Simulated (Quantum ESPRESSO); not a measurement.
The system is TaC.

```xyz
2
Lattice="0.0000 2.2230 2.2230 2.2230 0.0000 2.2230 2.2230 2.2230 0.0000" Properties=species:S:1:pos:R:3 pbc="T T T"
Ta    0.0000    0.0000    0.0000
C     2.2230    2.2230    2.2230
```

Base run:

* Program: Quantum ESPRESSO 7.5
* Functional: RPBE
* Potentials or basis: SG15 PBE 1.2
* Cutoff: 1197 eV
* Density cutoff: 4789 eV
* k mesh: 10 × 10 × 10
* Occupations: fermi-dirac, width 0.05 eV
* Spin: no spin polarisation

Its results: band gap on the k mesh none (metal or under the smearing width); pressure 13.7 GPa.

Question: The run is repeated on the same cell with these changes: functional from RPBE to PBEsol. What comes out?

Answer: Band gap on the k mesh none (metal or under the smearing width); pressure -2.4 GPa.

PBEsol binds more tightly than RPBE, so the same cell stands under less pressure.

Caveats: the potentials were made for another functional, which shifts forces and pressure; spin-orbit coupling is left out, which moves the levels of the heavy elements.

Wall time of the runs with 2 atoms in the input: RPBE band structure, 46 s; PBEsol band structure, 47 s. They ran on one thread of AMD EPYC 7B13 (Zen 3). The times give a sense of scale, and aren't a controlled comparison. The hosts were shared with other jobs.
